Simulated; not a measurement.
## SrTl: checking dH/dP = V

Method: DFT PBEsol, scalar-relativistic, plane waves, PAW. Settings: 420 eV cutoff, 10×10×10 k-mesh, Gaussian smearing of 0.10 eV, no spin polarisation.

Reference structure (relaxed):

```yaml
crystal:
  lattice:
    - [4.02143, 0.00000, 0.00000]
    - [0.00000, 4.02143, 0.00000]
    - [0.00000, 0.00000, 4.02143]
  atoms:
    - { symbol: Sr, position: [0.00000, 0.00000, 0.00000] }
    - { symbol: Tl, position: [0.50000, 0.50000, 0.50000] }
```

Cell and atoms were relaxed at each target pressure within the start's symmetry (Pm-3m), at zero temperature; other phases can be more stable under pressure. H = E + PV with P the target; E is the free energy at the smearing used, whose derivative the pressure is, per atom and counted from zero pressure. The mesh named is that at zero pressure; some other pressures ran on another.

Spin–orbit coupling is left out, which can shift energies with elements as heavy as these.

```tsv
P (GPa)	V (Å³/atom)	E − E0 (meV)	H − H0 (meV)
0	32.517	0.0	0.0
2	30.674	11.0	393.9
5	28.727	52.5	948.9
10	26.426	157.6	1807.0
20	23.687	406.5	3363.3
40	20.602	965.1	6108.5
```

**Question.** Thermodynamics gives dH/dP = V along a relaxed path. Integrate V over P by the trapezoid rule and compare with the computed enthalpies.

**Answer.** With 1 eV/Å³ = 160.22 GPa, each step adds the mean volume times ΔP / 160.22:
```tsv
P (GPa)	∫V dP (meV)	H − H0 (meV)	difference (meV)
2	394.4	393.9	0.5
5	950.5	948.9	1.6
10	1811.1	1807.0	4.1
20	3375.0	3363.3	11.7
40	6139.2	6108.5	30.7
```

V(P) curves upward, so the trapezoid rule runs high; integrating a smooth curve through the same points (P as a polynomial of degree 4 in ln V) puts that excess at about 31.1 meV at 40 GPa, against the 30.7 meV found.

**Question.** At 40 GPa, how much of the enthalpy change is stored energy and how much is the PV term?

**Answer.** E rises by 965 meV/atom and PV is 40 × 20.602 / 160.22 = 5143 meV/atom, so PV makes 84 % of ΔH. So between rival structures at high pressure a small difference in volume can outweigh the difference in energy: 1 % of this volume is worth 51.4 meV/atom at this pressure.

**Question.** What bulk modulus do the lowest pressures give?

**Answer.** From the pressures that the runs reached, -1.94 GPa (35.142 Å³) and 2.01 GPa (30.674 Å³), B = −ΔP/Δln V = 3.95 / 0.1360 = 29 GPa, a mean over that range.

Time and hardware: 7 of the runs behind this (inputs of 2 atoms) needed 12 to 21 s of wall time each (median 16 s), on one thread of Arm Neoverse V1. Among them: PBEsol cell relaxation, 16 s. Launch command of the longest: `dft run input.yaml --threads 1 --pin off --max-ram 2560MiB --backend cpu --events-out ev --progress --plain --runs-dir out`. The hosts were shared, and the program was a development build.
